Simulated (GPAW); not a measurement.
# InP (F-43m) in GPAW: settings compared, part 2 of 2

GPAW 26.7.0.

## 3. Single point, PBE

The input, run.py:

```python
from ase import Atoms
from ase.dft.bandgap import bandgap
from ase.io import write
from ase.units import GPa
from gpaw import GPAW, PW

atoms = Atoms(['In', 'P'],
              cell=[[0.0, 2.9305, 2.9305],
                    [2.9305, 0.0, 2.9305],
                    [2.9305, 2.9305, 0.0]],
              scaled_positions=[[0.0, 0.0, 0.0],
                                [0.75, 0.75, 0.75]],
              pbc=True)

calc = GPAW(mode=PW(600),
            xc='PBE',
            kpts={'size': (8, 8, 8), 'gamma': True},
            occupations={'name': 'methfessel-paxton', 'order': 0, 'width': 0.028999999999999998},
            nbands=18,
            convergence={'density': 1e-05, 'energy': 1e-05},
            maxiter=150,
            txt='gpaw.txt')
atoms.calc = calc
energy = atoms.get_potential_energy()
forces = atoms.get_forces()
stress = atoms.get_stress()
calc.write('gs.gpw')
write('result.traj', atoms)
print(f'Energy: {energy:.6f} eV')
print('Forces (eV/A):')
print(forces.round(4))
print('Stress (GPa):', (stress / GPa).round(3))
print('Fermi level:', round(calc.get_fermi_level(), 4), 'eV')
print(f'Gap: {bandgap(calc)[0]:.4f} eV, direct: {bandgap(calc, direct=True)[0]:.4f} eV')
```

Potentials or basis: GPAW PAW data sets (gpaw-data 1.2.1), pw.

Command:

```console
$ OMP_NUM_THREADS=1 python run.py
```

Results (log left out):

| Property | Result |
| --- | --- |
| Free energy | -8.6125 eV |
| Pressure | 3.0 GPa |
| Band gap on the k mesh | 0.71 eV, direct |

Levels at points of the mesh, in eV from the valence-band top:
| k point | band 5 | band 6 | band 7 | band 8 | band 9 | band 10 | band 11 | band 12 | band 13 | band 14 |
| --- | --- | --- | --- | --- | --- | --- | --- | --- | --- | --- |
| (0.00, 0.00, 0.00) | -13.95 | -11.52 | 0.00 | 0.00 | 0.00 | 0.71 | 4.06 | 4.06 | 4.06 | 8.61 |
| (0.50, 0.50, 0.00) | -13.91 | -9.14 | -5.75 | -2.33 | -2.33 | 1.76 | 2.28 | 9.21 | 9.57 | 9.57 |
| (0.50, 0.50, 0.50) | -13.93 | -9.79 | -5.73 | -0.98 | -0.98 | 1.50 | 4.80 | 4.80 | 7.11 | 9.49 |

Caveat: spin-orbit coupling is left out, which moves the levels of the heavy elements.

## 4. Single point, PBE

Changes to run.py since step 3:

```diff
@@ -3,4 +3,5 @@
 from ase.io import write
-from ase.units import GPa
+from ase.units import Bohr, GPa
 from gpaw import GPAW, PW
+from gpaw.elf import elf_from_dft_calculation
 
@@ -17,3 +18,3 @@
             kpts={'size': (8, 8, 8), 'gamma': True},
-            occupations={'name': 'methfessel-paxton', 'order': 0, 'width': 0.028999999999999998},
+            occupations={'name': 'methfessel-paxton', 'order': 0, 'width': 0.03},
             nbands=18,
@@ -34 +35,6 @@
 print(f'Gap: {bandgap(calc)[0]:.4f} eV, direct: {bandgap(calc, direct=True)[0]:.4f} eV')
+
+# fields on the real-space grid
+write('density.cube', atoms, data=calc.get_pseudo_density() * Bohr**3)
+write('potential.cube', atoms, data=calc.get_electrostatic_potential())
+write('elf.cube', atoms, data=elf_from_dft_calculation(calc).data)
```

Command:

```console
$ OMP_NUM_THREADS=1 python run.py
```

It converged, with:

* Free energy: -8.6125 eV
* Pressure: 3.0 GPa
* Band gap on the k mesh: 0.71 eV, direct

Levels at points of the mesh, in eV from the valence-band top:
| k point | band 6 | band 7 | band 8 | band 9 | band 10 | band 11 | band 12 | band 13 |
| --- | --- | --- | --- | --- | --- | --- | --- | --- |
| (0.00, 0.00, 0.00) | -11.52 | 0.00 | 0.00 | 0.00 | 0.71 | 4.06 | 4.06 | 4.06 |
| (0.50, 0.50, 0.00) | -9.14 | -5.75 | -2.33 | -2.33 | 1.76 | 2.28 | 9.21 | 9.57 |
| (0.50, 0.50, 0.50) | -9.79 | -5.73 | -0.98 | -0.98 | 1.50 | 4.80 | 4.80 | 7.11 |

Caveat: spin-orbit coupling is left out, which moves the levels of the heavy elements.

## 5. Single point, PBEsol

The input, run.py:

```python
from ase.dft.bandgap import bandgap
from ase.io import read, write
from ase.units import GPa
from gpaw import GPAW, PW, setup_paths

setup_paths.insert(0, '.')

atoms = read('InP.xyz')

calc = GPAW(mode=PW(600),
            xc='PBEsol',
            kpts={'size': (8, 8, 8), 'gamma': True},
            occupations={'name': 'methfessel-paxton', 'order': 0, 'width': 0.05},
            nbands=18,
            convergence={'density': 1e-05, 'energy': 1e-05},
            maxiter=150,
            txt='gpaw.txt')
atoms.calc = calc
energy = atoms.get_potential_energy()
forces = atoms.get_forces()
stress = atoms.get_stress()
calc.write('gs.gpw')
write('result.traj', atoms)
print(f'Energy: {energy:.6f} eV')
print('Forces (eV/A):')
print(forces.round(4))
print('Stress (GPa):', (stress / GPa).round(3))
print('Fermi level:', round(calc.get_fermi_level(), 4), 'eV')
print(f'Gap: {bandgap(calc)[0]:.4f} eV, direct: {bandgap(calc, direct=True)[0]:.4f} eV')
```

The input, InP.xyz:

```xyz
2
Lattice="0.0000000000 2.9305000000 2.9305000000 2.9305000000 0.0000000000 2.9305000000 2.9305000000 2.9305000000 0.0000000000" Properties=species:S:1:pos:R:3 pbc="T T T"
In     0.0000000000      0.0000000000      0.0000000000
P      4.3957500000      4.3957500000      4.3957500000
```

Potentials or basis: PAW data sets generated in the run's folder for this functional, pw.

Command:

```console
$ gpaw-setup -f PBEsol In P
$ OMP_NUM_THREADS=1 python run.py
```

It converged, with:

```yaml
Free_energy: -9.3815 eV
Pressure: 0.4 GPa
Band_gap_on_the_k_mesh: 0.61 eV, direct
```

Levels at points of the mesh, in eV from the valence-band top:
```
           k point  band 7  band 8  band 9  band 10  band 11  band 12
(0.00, 0.00, 0.00)    0.00    0.00    0.00     0.61     3.99     3.99
(0.50, 0.50, 0.00)   -5.81   -2.37   -2.37     1.63     2.17     9.09
(0.50, 0.50, 0.50)   -5.80   -0.99   -0.99     1.40     4.72     4.72
```

Caveat: spin-orbit coupling is left out, which moves the levels of the heavy elements.

## 6. Single point, PBEsol

Changes to run.py since step 5:

```diff
@@ -7,3 +7,3 @@
 
-atoms = read('InP.xyz')
+atoms = read('POSCAR')
 
@@ -12,3 +12,3 @@
             kpts={'size': (8, 8, 8), 'gamma': True},
-            occupations={'name': 'methfessel-paxton', 'order': 0, 'width': 0.05},
+            occupations={'name': 'methfessel-paxton', 'order': 0, 'width': 0.02},
             nbands=18,
```

The input, POSCAR:

```
InP
1.0
    0.0000000000      2.9305000000      2.9305000000
    2.9305000000      0.0000000000      2.9305000000
    2.9305000000      2.9305000000      0.0000000000
In P
1 1
Direct
    0.0000000000      0.0000000000      0.0000000000
    0.7500000000      0.7500000000      0.7500000000
```

Potentials or basis: PAW data sets generated in the run's folder for this functional, pw.

Command:

```console
$ gpaw-setup -f PBEsol In P
$ OMP_NUM_THREADS=1 python run.py
```

Results (log left out):

```yaml
Free_energy: -9.3815 eV
Pressure: 0.4 GPa
Band_gap_on_the_k_mesh: 0.61 eV, direct
```

Levels at points of the mesh, in eV from the valence-band top:
```csv
k point,band 6,band 7,band 8,band 9,band 10,band 11,band 12,band 13
"(0.00, 0.00, 0.00)",-11.55,0.00,0.00,0.00,0.61,3.99,3.99,3.99
"(0.50, 0.50, 0.00)",-9.13,-5.81,-2.37,-2.37,1.63,2.17,9.09,9.50
"(0.50, 0.50, 0.50)",-9.79,-5.80,-0.99,-0.99,1.40,4.72,4.72,6.95
```

Caveat: spin-orbit coupling is left out, which moves the levels of the heavy elements.

## 7. The runs side by side

```tsv
task	level	potentials or basis	cell	smearing	eigensolver	optimizer	fmax	max steps	convergence	gap on the mesh (eV)	pressure (GPa)
relaxation of cell and atoms	BLYP+D4	PAW data sets generated in the run's folder for this functional, pw	relaxed	fermi-dirac 0.05 eV	davidson	LBFGS	0.02 eV/Å	60	density=1e-05 forces=0.0001	0.43	0.1
single point	PBE	GPAW PAW data sets (gpaw-data 1.2.1), pw	as given	gaussian 0.029 eV	-	-	-	-	-	0.71	3.0
single point	PBE	GPAW PAW data sets (gpaw-data 1.2.1), pw	as given	gaussian 0.03 eV	-	-	-	-	-	0.71	3.0
single point	PBEsol	PAW data sets generated in the run's folder for this functional, pw	as given	gaussian 0.05 eV	-	-	-	-	-	0.61	0.4
single point	PBEsol	PAW data sets generated in the run's folder for this functional, pw	as given	gaussian 0.02 eV	-	-	-	-	-	0.61	0.4
```

Alike in all rows: no spin polarisation; k mesh 8 × 8 × 8; cutoff (eV) 600.

Caveats: spin-orbit coupling is left out, which moves the levels of the heavy elements; the real-space grid changes only in steps as the cell moves (some runs).

Absolute energies hang on the potentials; compare differences alone.

## 8. Comparison with measurements

Step 3. A measured gap of InP is 1.4236 eV (direct; 1.6 K; a printed reference work, data compilation); the calculated 0.71 eV misses it by -0.71 eV. Spin-orbit coupling on In is left out. The value is that of PBE, without temperature or zero-point motion. Semilocal functionals fall short of measured gaps as a rule.

Step 4. Against the measured gap of InP, 1.4236 eV (direct; 1.6 K; a printed reference work, data compilation), the calculated 0.71 eV is off by -0.71 eV. Spin-orbit coupling on In is left out. The value is that of PBE, without temperature or zero-point motion. Semilocal functionals fall short of measured gaps as a rule.

Step 5. A measured gap of InP is 1.4236 eV (direct; 1.6 K; a printed reference work, data compilation); the calculated 0.61 eV misses it by -0.81 eV. Spin-orbit coupling on In is left out. The value is that of PBEsol, without temperature or zero-point motion. Semilocal functionals fall short of measured gaps as a rule.

Step 6. Measured gap of InP: 1.4236 eV (direct; 1.6 K; a printed reference work, data compilation). This calculation gives 0.61 eV (-0.81 eV). Spin-orbit coupling on In is left out. The value is that of PBEsol, without temperature or zero-point motion. Semilocal functionals fall short of measured gaps as a rule.
